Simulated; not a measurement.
NiO2: levels along high-symmetry lines

```
Ni O
1.0
     2.43770   -1.40705    0.00000
     2.43770    1.40705    0.00000
    -1.60732    0.00000    4.52531
Ni O
1 2
Direct
  0.00000 0.00000 0.00000
  0.73800 0.73800 0.23100
  0.26200 0.26200 0.76900
```

Atoms are numbered in the order listed.

The cell comes from COD entry 1522025, which wasn't checked; take it as a given geometry.

Semilocal functionals without U often leave such compounds metallic or with too small a gap, and the real magnetic order may differ.

Theory: DFT, PBE, all-electron LAPW, scalar-relativistic.

The runs use a Γ-centred 14×14×7 k mesh, Fermi–Dirac smearing of 0.08 eV, basis error target 1 meV/atom, spin-polarised from start moments Ni1 1.5 μB (the moments died away, and the run ended non-magnetic).

Points in fractions of the reciprocal vectors of this cell: Γ (0, 0, 0), C (-0.344, 0.344, 0), C2 (-0.656, -0.344, 0), Y2 (-0.5, -0.5, 0), M2 (-0.5, -0.5, 0.5), D (-0.688, -0.312, 0.5), D2 (-0.312, 0.312, 0.5), A (0, 0, 0.5). The path joins them by straight lines in the order Γ–C–C2–Y2–Γ–M2–D–D2–A; legs that retrace an earlier one aren't tabulated. Energies are in eV from the top of the valence band.

(1) Is there a gap?

(2) List the levels between -8 and 6 eV at the symmetry points.

Answers

(1) 0.81 eV.

(2) 
Γ: -5.65, -4.66, -4.58, -1.91, -1.87, -0.79, -0.73, -0.61, -0.39, 1.88, 2.00
C: -5.09, -4.90, -4.50, -3.48, -3.15, -2.41, -1.50, -0.68, -0.66, 1.26, 1.45
C2: -5.09, -4.90, -4.50, -3.48, -3.15, -2.41, -1.50, -0.68, -0.66, 1.26, 1.45
Y2: -6.13, -4.54, -4.25, -3.37, -2.24, -1.63, -1.60, -1.44, -0.90, 1.73, 2.01
M2: -5.79, -4.33, -4.21, -3.95, -2.05, -1.89, -1.52, -1.44, -0.81, 1.30, 1.86
D: -5.10, -5.03, -4.32, -3.46, -3.12, -2.49, -1.51, -0.78, -0.60, 1.38, 1.40
D2: -5.10, -5.03, -4.32, -3.46, -3.12, -2.49, -1.51, -0.78, -0.60, 1.38, 1.40
A: -4.66, -4.63, -4.55, -2.11, -1.90, -1.86, -0.90, -0.81, -0.30, 1.93, 2.07

Timing: the run behind this (3 atoms in its input) took 5.8 min of wall time on one thread (processor not recorded). The program was a development build.
